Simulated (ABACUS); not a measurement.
Crystal: InP.

```
CELL_PARAMETERS angstrom
4.16811 0.00000 0.00000
-2.08406 3.60969 0.00000
0.00000 0.00000 6.83999
ATOMIC_POSITIONS crystal
In 0.33333 0.66667 0.00020
In 0.66667 0.33333 0.50020
P 0.33333 0.66667 0.37480
P 0.66667 0.33333 0.87480
```

Measurements of this composition are mostly on another form, of space group No. 216.

Base run:

* Program: ABACUS 3.10.1
* Functional: WC
* Potentials or basis: SG15 ONCV 1.2 PBE
* Cutoff: 1361 eV
* Density cutoff: 5442 eV
* Basis: DZP LCAO (the cutoffs set its grid)
* k mesh: 7 × 7 × 4
* Occupations: fermi-dirac, width 0.05 eV
* Spin: no spin polarisation

Its results: band gap on the k mesh 0.65 eV, direct; pressure 0.5 GPa.

Task: The run is repeated on the same cell with these changes: functional from WC to PBE. What comes out?

Result: Band gap on the k mesh 0.74 eV, direct; pressure 2.8 GPa.

PBE binds less tightly than WC, so the same cell stands under more pressure.

Caveats: the atomic orbitals were generated for these runs and aren't a published set; spin-orbit coupling is left out, which moves the levels of the heavy elements; the basis of atomic orbitals isn't converged, which shifts pressures, moduli and gaps; the potentials were made for another functional, which shifts forces and pressure (some runs).

Wall time of the runs with 4 atoms in the input: WC single point, 14 s; PBE single point, 16 s. They ran on 4 MPI ranks of Intel Xeon Platinum 8375C (Ice Lake). Each time covers all that its run computed. The hosts were shared with other jobs, which can slow a run.
